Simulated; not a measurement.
Runs of the program on TlBiSe2. Symmetry: R-3m, No. 166, trigonal system. The conventional cell has a = 4.282 Å, b = 4.282 Å, c = 22.755 Å, α = 90.00°, β = 90.00°, γ = 120.00°. Bi (site symmetry -3m) has 6 Se at 2.97 Å as nearest neighbours. Around Tl (site symmetry -3m) lie 6 Se at 3.28 Å. Around Se (site symmetry 3m) lie 3 Bi at 2.97 Å and 3 Tl at 3.28 Å. The cell comes from a database or a generator and needn't be the stable form of this composition.

| task | level | cell | k mesh | cutoff (eV) | smearing | points for each segment of the path | atoms under strain | gap on the mesh (eV) | pressure (GPa) | relaxed volume (Å³/atom) | largest force (eV/Å) |
| --- | --- | --- | --- | --- | --- | --- | --- | --- | --- | --- | --- |
| band structure | BLYP | as given | 7 × 7 × 7 | 420 | fermi-dirac 0.05 eV | 14 | - | 0.28 | (a) | - | 0.23 |
| single point | PBE | as given | 7 × 7 × 7 | 420 | gaussian 0.03 eV | - | - | 0.20 | 1.0 | - | 0.10 |
| single point | PBE | as given | 7 × 7 × 7 | 420 | gaussian 0.029 eV | - | - | 0.20 | 1.0 | - | 0.10 |
| elastic constants | PBE | as given | 5 × 5 × 5 | 420 | fermi-dirac 0.05 eV | - | relaxed | 0.18 | 0.7 | - | - |
| band structure | r2SCAN | as given | 7 × 7 × 7 | 500 | fermi-dirac 0.05 eV | 14 | - | 0.44 | 0.0 | - | 0.01 |
| relaxation of cell and atoms | BLYP | relaxed | 7 × 7 × 7 | 420 | fermi-dirac 0.05 eV | - | - | (b) | 0.0 | 33.30 | - |
| relaxation of cell and atoms | BLYP+D3(BJ) | relaxed | 7 × 7 × 7 | 420 | fermi-dirac 0.05 eV | - | - | 0.20 | 0.0 | 29.71 | 0.01 |
| band structure | revPBE | as given | 7 × 7 × 7 | 420 | fermi-dirac 0.05 eV | 14 | - | 0.26 | 2.3 | - | 0.09 |
| phonons | PBE | as given | 5 × 5 × 5 | 420 | fermi-dirac 0.05 eV | - | - | 0.20 | - | - | - |
| relaxation of cell and atoms | revPBE | relaxed | 7 × 7 × 7 | 420 | fermi-dirac 0.05 eV | - | - | 0.42 | 0.0 | 31.93 | - |
| relaxation of cell and atoms | BLYP+D4 | relaxed | 7 × 7 × 7 | 420 | fermi-dirac 0.05 eV | - | - | 0.66 | 0.0 | 32.42 | - |
| single point | PBE | as given | 7 × 7 × 7 | 420 | gaussian 0.012 eV | - | - | 0.20 | 1.0 | - | 0.10 |

Alike in all rows: potentials or basis built-in PAW; no spin polarisation.

Fill in the values left out.

(a) 4.2; (b) 0.46.

Caveats: spin-orbit coupling is left out, which as a rule narrows the gap of such compounds by several tenths of an eV; odd divisions of the mesh miss points on the zone boundary, where band edges often lie, so the gap on the mesh can be too wide (some runs); the PAW data sets come from PBE, with cores solved anew for the run's functional, which leaves a small shift of forces and pressure (some runs); the plane-wave basis is chosen anew once the cell has moved, so the energies of steps on either side of that aren't comparable (some runs).

A k mesh can miss the band edges, and the runs leave out spin-orbit coupling on Bi, Se, Tl.

Cost: 12 timed runs behind this took 5 s to 2.6 min of wall time each (median 30 s), on 2 threads of Intel Xeon at 2.7 GHz. Among them: PBE single point (3 runs), 5 to 7.4 s each; BLYP band structure, 20 s; BLYP+D3(BJ) cell relaxation, 37 s; BLYP cell relaxation, 39 s; BLYP+D4 cell relaxation, 96 s; PBE elastic-constant run, 2.6 min. Launch command: `dft run input.yaml --threads 2 --pin off --max-ram 5632MiB --backend cpu --events-out ev --progress --plain --runs-dir out`. The times give a sense of scale, and aren't a controlled comparison. The hosts were shared with other jobs. The program was a development build.
